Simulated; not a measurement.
**How much do the gradients of TiNb2ZnPb4O12 depend on the method?**

Cell: a Materials Project structure (computed, not necessarily an observed phase).

```yaml
crystal:
  lattice:
    - [4.01837, 0.00000, 0.00000]
    - [0.01978, 4.12066, 0.00000]
    - [0.06454, 0.13528, 16.77167]
  atoms:
    - { symbol: Ti, position: [0.51674, 0.55472, 0.12934] }
    - { symbol: Nb, position: [0.50461, 0.48387, 0.88162] }
    - { symbol: Nb, position: [0.48556, 0.55404, 0.37736] }
    - { symbol: Zn, position: [0.49550, 0.50458, 0.62667] }
    - { symbol: Pb, position: [0.95360, 0.94454, 0.72965] }
    - { symbol: Pb, position: [0.00352, 0.03898, 0.53228] }
    - { symbol: Pb, position: [0.98643, 0.10608, 0.24769] }
    - { symbol: Pb, position: [0.04083, 0.07679, 0.01660] }
    - { symbol: O, position: [0.00432, 0.51459, 0.89218] }
    - { symbol: O, position: [0.99964, 0.52189, 0.62711] }
    - { symbol: O, position: [0.99282, 0.50150, 0.36421] }
    - { symbol: O, position: [0.99925, 0.48651, 0.12930] }
    - { symbol: O, position: [0.49375, 0.49251, 0.01220] }
    - { symbol: O, position: [0.51731, 0.53214, 0.76870] }
    - { symbol: O, position: [0.49392, 0.50442, 0.48870] }
    - { symbol: O, position: [0.49916, 0.48218, 0.24647] }
    - { symbol: O, position: [0.50206, 0.01851, 0.88940] }
    - { symbol: O, position: [0.51572, 0.00930, 0.62694] }
    - { symbol: O, position: [0.49337, 0.01065, 0.36833] }
    - { symbol: O, position: [0.50188, 0.99360, 0.12810] }
```

Atoms are numbered from 1 in the order listed; like atoms form one site, named after its first atom.

First run. All values are calculated (DFT, PBE, plane waves and PAW, scalar-relativistic, 420 eV cutoff, Γ-centred 5×5×2 k-points, Fermi–Dirac smearing 0.02 eV), not measured.

| site | atom | V_zz (10²¹ V/m²) | η |
| --- | --- | --- | --- |
| Ti | 1 | -2.22 | 0.75 |
| Nb2 | 2 | 4.41 | 0.47 |
| Nb3 | 3 | -3.44 | 0.97 |
| Zn | 4 | 10.20 | 0.22 |
| Pb5 | 5 | -21.7 | 0.15 |
| Pb6 | 6 | -12.83 | 0.17 |
| Pb7 | 7 | -9.15 | 0.65 |
| Pb8 | 8 | -13.03 | 0.42 |
| O10 | 10 | -3.10 | 0.10 |
| O12 | 12 | 1.40 | 0.33 |
| O14 | 14 | -1.28 | 0.92 |
| O15 | 15 | -1.18 | 1.00 |
| O16 | 16 | -1.56 | 0.89 |
| O18 | 18 | -1.73 | 0.28 |
| O20 | 20 | 1.11 | 0.34 |

Second run. The same atoms and settings, except that the functional is r2SCAN and the cutoff is 500 eV.

Problem. What does the second run give?

Solution. 

| site | atom | V_zz | η | change of V_zz |
| --- | --- | --- | --- | --- |
| Ti | 1 | -2.26 | 0.69 | -0.04 |
| Nb2 | 2 | 4.42 | 0.42 | +0.01 |
| Nb3 | 3 | 3.44 | 0.90 | – |
| Zn | 4 | 10.52 | 0.22 | +0.32 |
| Pb5 | 5 | -23.2 | 0.16 | -1.50 |
| Pb6 | 6 | -13.51 | 0.20 | -0.68 |
| Pb7 | 7 | -10.01 | 0.57 | -0.86 |
| Pb8 | 8 | -13.71 | 0.40 | -0.68 |
| O10 | 10 | -3.01 | 0.13 | +0.09 |
| O12 | 12 | 1.65 | 0.28 | +0.25 |
| O14 | 14 | 1.15 | 0.87 | – |
| O15 | 15 | 1.08 | 0.98 | – |
| O16 | 16 | 1.67 | 0.97 | – |
| O18 | 18 | -1.58 | 0.57 | +0.15 |
| O20 | 20 | 0.96 | 0.94 | -0.15 |

The largest change of V_zz along a kept axis is on Pb5, from -21.7 to -23.2. In per cent, |V_zz| changes by +2 on Ti, 0 on Nb, +3 on Zn, +5 to +9 on Pb, -14 to +18 on O (all sites that start above 0.5, bar those whose gradient vanishes or changes sign or whose main axis turns by over 40°). Where |V_zz| stays above 0.1 and the axes keep their order, η moves most on O20, from 0.34 to 0.94. On O10 V_xx and V_yy change places (or their axes turn by over 50°), so the two values of η hide a larger change. On Nb3, O16, O14, O15 the largest principal value lies along another axis in the second run, so the two V_zz can't be compared directly. The table leaves out 5 of the 20 sites, with |V_zz| up to 2.90; their tensors move by 0.26 at most along any direction. The statements above cover all sites.

Spin–orbit coupling is left out, which by the program's warning shifts gradients at and beside heavy atoms such as Pb by some per cent, and by up to a factor of two.
For the first run: The largest force is 0.8 eV/Å, so the atoms aren't at the calculated equilibrium and relaxing them would move these values.
For the second run: At this cell the r2SCAN pressure is -7 GPa, so with r2SCAN the cell would shrink if it were relaxed. The entry's cell may itself be off. The largest force is 1.0 eV/Å, so the atoms aren't at the calculated equilibrium and relaxing them would move these values. With these PAW files V_zz is typically within 2 to 3 % of all-electron values, but misses above 10 % occur on Zn.

Time and hardware: of two timed runs behind this (inputs of 20 atoms), the shorter took 77 s of wall time and the longer 2.7 min, on one thread of Intel Xeon Platinum 8488C (Sapphire Rapids). Launch command: `dft run input.yaml --threads 1 --pin off --max-ram 2560MiB --backend cpu --events-out ev --progress --plain --runs-dir out`. The hosts were shared, and the program was a development build.
